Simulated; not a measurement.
## Computed properties of Be₂B

```
Be B
1.0
     0.00000    2.33500    2.33500
     2.33500    0.00000    2.33500
     2.33500    2.33500    0.00000
Be B
2 1
Cartesian
  1.1675 1.1675 1.1675
  3.5025 3.5025 3.5025
  0.0000 0.0000 0.0000
```

Atoms are numbered in the order listed.

The geometry is COD entry 9009052, unchecked; take it as a test cell.

Levels of theory: DFT, PBE, all-electron LAPW, scalar-relativistic; DFT, PBE, PAW with the program's default frozen-core files, scalar-relativistic.

For LAPW: a Γ-centred 12×12×12 k mesh, Fermi–Dirac smearing of 0.03 eV, basis error target 1 meV/atom, no spin polarisation. PAW takes a cutoff of 420 eV at this cell. The runs share mesh, smearing and spin set-up. Values come from LAPW unless marked.

| Quantity | Value |
| --- | --- |
| Pressure at this cell | -8.61 GPa |
| Band gap | none: with an odd electron count and no spin polarisation the bands can't all be full, a metal in this set-up (spin order or a larger cell could open a gap) |
| Density of states at the Fermi level (0.2 eV bin) | 0.83 states/eV per cell |
| Löwdin charges (with 0.57 e of the cell spilling out of the atomic basis, so their sizes and signs hang on that basis) | Be1 1.43, B3 -2.28 e |
| Bader charges (from the PAW run) | Be1 +1.53, B3 -3.06 e |
| Volume per atom | 8.49 Å³ |

Run times: of two timed runs behind this (inputs of 3 atoms), the shorter needed 2.1 s of wall time and the longer 15 s, on one thread (processor not recorded). The program was a development build.
